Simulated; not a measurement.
# One run on HfCo (Pm-3m): field of 500 T on the spins

All numbers below come from DFT, PBE, PAW with the program's default frozen-core files, scalar-relativistic.

Command: `dft run input.yaml --threads 1 --pin off --max-ram 3072MiB --backend cpu --events-out ev --progress --plain --runs-dir out`

```yaml
crystal:
  lattice:
    - [3.164, 0.0, 0.0]
    - [0.0, 3.164, 0.0]
    - [0.0, 0.0, 3.164]
  atoms:
    - { symbol: Hf, position: [0.5, 0.5, 0.5] }
    - { symbol: Co, position: [0.0, 0.0, 0.0], spin: 1.1 }
magnetization:
  spin_polarized: true
  magnetic_field: 500
kpoints:
  mp_grid: { grid: [9, 9, 9] }
scf:
  occupations: { method: fermi_dirac, width: 0.05 }
  convergence: { dr2_threshold: 1.0e-10 }
  lower_state_search: "off"
hamiltonian:
  xc: pbe
  pseudopotentials: { kind: paw }
output:
  forces: true
  stress: true
  eigenvalues: true
  write_density: true
  write_potential: true
  elf: true
  volumetric_format: npy
```

Log:

```
Engine: dft
Pseudopotentials: kind: paw
Pseudopotential: Hf, paw, valence charge 26, recommended cutoff 420 eV (normal), Hf.paw
Pseudopotential: Co, paw, valence charge 17, recommended cutoff 420 eV (normal), Co.paw
Functional definition: PBE
  parameter kappa = 0.804
  parameter beta = 0.06672455060314922
  exchange = pbe_x(kappa = kappa, mu = beta*pi^2/3)
  correlation = pbe_c(beta = beta)
Crystal: 2 atoms, lattice volume = 31.674 Å³
Basis set: ecut = 420 eV, 619 PW (Γ), exchange–correlation on 48×48×48 points (8 copies of the dense FFT grid, shifted against one another)
Bands: 27, of which v1, the nominal top of the filled ones, is band 22 counted from 1 (21 counted from 0)
Symmetry: 48 space group operations
Space group: Pm-3m (ITA 221), of the structure as read, at distance tolerance 3.2e-5 Å
Magnetic group: BNS 221.92 (UNI 1594), of the structure as read, at distance tolerance 3.2e-5 Å
k-points: 35 of 729
Non-local potential: Hf, projectors of the file, l = 0: 3, l = 1: 2, l = 2: 2, l = 3: 3
Non-local potential: Co, projectors of the file, l = 0: 3, l = 1: 2, l = 2: 3, l = 3: 1
PAW form: soft (Blöchl's): semilocal exchange-correlation on the pseudo side does not see the compensation charge
PAW one-centre angular grid: Hf, 590 points (default); XC on 64 Gauss nodes
PAW one-centre angular grid: Co, 590 points (default); XC on 64 Gauss nodes
Initial density: superposition of atomic densities (chi_scale 0.1, normalization cell)
Starting moments: Σ|m| = 1.1 μB on 1 of 2 sites
Magnetic field: 500 T along the axis of the moments, on the spin alone (28.9419 meV per μB along it)
Initial wavefunctions: pseudopotential atomic-orbital guess
Functional: x = pbe(κ = 0.804, μ = 0.2195149727645171), c = pbe(β = 0.06672455060314922)
SCF iter   1: F=—  HF=-20849.596082 eV  |F-HF|=—  |Δ(HF+E_count)|=         —  Δρ=1.53e-1 (↑4.91e-2 ↓1.53e-1)  dr2=1.33e1  dr2_m=9.72e-1  M=0.208 μB ∫|m|=0.390 μB  β_m=0.30  ethr=3.10e-3  ⟨swp⟩=5.0  Hψ=6598  notcnv=0
preconditioner: auto → Kerker (q_TF=auto, 2.871 Å⁻¹)  [metal: Δε(μ)=0.107 eV  Ē_g=14.262 eV  σ=0.050 eV  W_gap=0.48  n_scr=18 (ndim 8)  ℏωp=37.9 eV  f_vac=0.000  D(μ)=1.00/eV (n_scr^D=6)]
[...]
SCF iter  23: F=—  HF=-20848.305123 eV  |F-HF|=—  |Δ(HF+E_count)|=  6.55e-10  Δρ=2.22e-6 (↑7.58e-7 ↓2.22e-6)  dr2=1.70e-9  dr2_m=2.16e-10  M=0.940 μB ∫|m|=1.218 μB  β_m=0.74  ethr=8.18e-11  ⟨swp⟩=1.5  Hψ=1994  notcnv=0  defer=1
[...]
  E_band       = -158.891976
  E_kinetic    = 880.494967
  E_local      = -7674.779044  (includes V_loc(G=0)·N_el)
  E_nonlocal   = -789.715896
  E_hartree    = 3484.012871
  E_xc         = -459.993393
  E_vxc        = -472.499523  (∫ρ·V_xc dr)
  E_paw        = -8444.703689  (= ΣΔE_a)
  E_vpaw       = 929.608719  (= ΣTr[D̂ρ^β])
  E_aug_tail   = 0.000078  (compensation charges beyond the density's cutoff)
  E_zeeman     = -0.027209  (= −μ_B·B·M)
  E_ewald      = -7843.582158
  E_smearing   = -0.011650  (= −TS)
  E_closure    = -0.000000  (closes the sum)
  Σ components = -20848.305123   (vs F -20848.305123, Δ=0.00e0)
--- Forces (eV/Å), atoms counted from 1 ---
  atom   1  Hf     0.00000000    -0.00000000    -0.00000000
  atom   2  Co    -0.00000000     0.00000000     0.00000000
  max |Σ_I F_I| component: 9.91e-29 eV/Å
--- Stress (GPa, compression-positive) ---
        0.835841       0.000000       0.000000
        0.000000       0.835841      -0.000000
        0.000000      -0.000000       0.835841
  P = ⅓ Tr σ = 0.8358 GPa (8.358 kbar)
--- Band table (eV; the first three rows and the last of 70) ---
  k-point 0 ↑: bands = ["-75.0591", "-41.3048", "-38.3311", "-38.3311", "-38.3311", "-9.7935", "-9.7935", "-9.7935", "8.7547", "8.7547", "8.7547", "8.7680", "8.7680", "8.7680", "8.7814", "12.3990", "16.4395", "16.4395", "18.7250", "18.7250", "18.7250", "21.2749", "21.2749", "25.8079", "25.8079", "25.8079", "28.3391"]
  k-point 1 ↑: bands = ["-75.0591", "-41.3026", "-38.3320", "-38.3310", "-38.3310", "-9.8496", "-9.7892", "-9.7892", "8.7522", "8.7564", "8.7564", "8.7622", "8.7695", "8.7695", "8.7799", "12.6587", "16.5414", "16.5644", "18.7140", "18.7140", "18.7576", "21.1684", "21.3133", "24.9324", "24.9324", "25.7646", "27.5794"]
  k-point 2 ↑: bands = ["-75.0590", "-41.2972", "-38.3342", "-38.3307", "-38.3307", "-9.9893", "-9.7786", "-9.7786", "8.7459", "8.7482", "8.7585", "8.7585", "8.7756", "8.7756", "8.7760", "13.3906", "16.8271", "16.8554", "18.6920", "18.6920", "18.8422", "20.8664", "21.2166", "23.6585", "23.6585", "25.6528", "26.4782"]
  k-point 34 ↓: bands = ["-73.7536", "-41.2084", "-37.0639", "-37.0639", "-37.0639", "-10.1071", "-10.1064", "-10.1064", "8.7983", "8.7985", "8.7985", "8.8055", "8.8353", "8.8353", "8.8360", "17.9672", "18.2120", "18.2120", "18.7412", "18.7835", "18.7835", "20.7660", "20.7660", "25.9195", "26.4961", "26.4961", "27.5591"]
```

Site moments (μB): Hf1 -0.05, Co2 1.07. Cell moment 0.94 μB.

The magnetic group in the log treats spin as a scalar label, without spin–orbit coupling.

The runs typed with the search for lower states off end where their start leads. Spin–orbit coupling is left out although heavy atoms are present. These are results for the start and cell typed. The real compound can order otherwise, in a larger cell, or not at all, since semilocal functionals at zero temperature often overstate magnetism.

It took 8.1 s on 1 thread of Arm Neoverse V2 (shared host), peak memory 0.33 GiB.
